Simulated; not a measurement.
# YSi$_{2}$Ru$_{2}$ (I4/mmm)

Method: DFT PBEsol, scalar-relativistic, plane waves, PAW.

Cutoff 420 eV; k points 12×12×12 on the computed 5-atom cell (Γ-centred); Gaussian smearing, width 0.10 eV; no spin polarisation.

The structure is relaxed at this level of theory with its symmetry kept. Whether it is the stable form of this composition wasn't checked.

```cif
data_structure
_symmetry_space_group_name_H-M 'P 1'
_symmetry_Int_Tables_number 1
_cell_length_a 5.5810
_cell_length_b 5.5810
_cell_length_c 5.5810
_cell_angle_alpha 136.501
_cell_angle_beta 136.501
_cell_angle_gamma 63.207
_cell_volume 81.31
loop_
_atom_site_label
_atom_site_type_symbol
_atom_site_fract_x
_atom_site_fract_y
_atom_site_fract_z
_atom_site_occupancy
Y1 Y 0.00000 0.00000 0.00000 1
Si1 Si 0.36861 0.36861 0.00000 1
Si2 Si 0.63139 0.63139 0.00000 1
Ru1 Ru 0.75000 0.25000 0.50000 1
Ru2 Ru 0.25000 0.75000 0.50000 1
```

(1) Formation energy from the elements' standard states (uncorrected)?

(2) Density of states at the Fermi level?

(3) Löwdin character within 0.5 eV of the Fermi level?

(4) Bulk modulus?

(5) Its pressure derivative?

(6) Bader charges (e)?

## Answers

(1) -0.932 eV/atom.

(2) 2.29 states/eV per cell.

(3) Ru 4d 50 %, Y 4d 24 %, Si 3p 15 %, unprojected 5 %.

(4) 161 GPa.

(5) 4.9.

(6) Y (1 in the cell) 1.68, Si (2 in the cell) 0.26, Ru (2 in the cell) -1.10.

Cost: 9 runs of about 17 core-minutes in all, on Arm Neoverse V1 (shared hosts).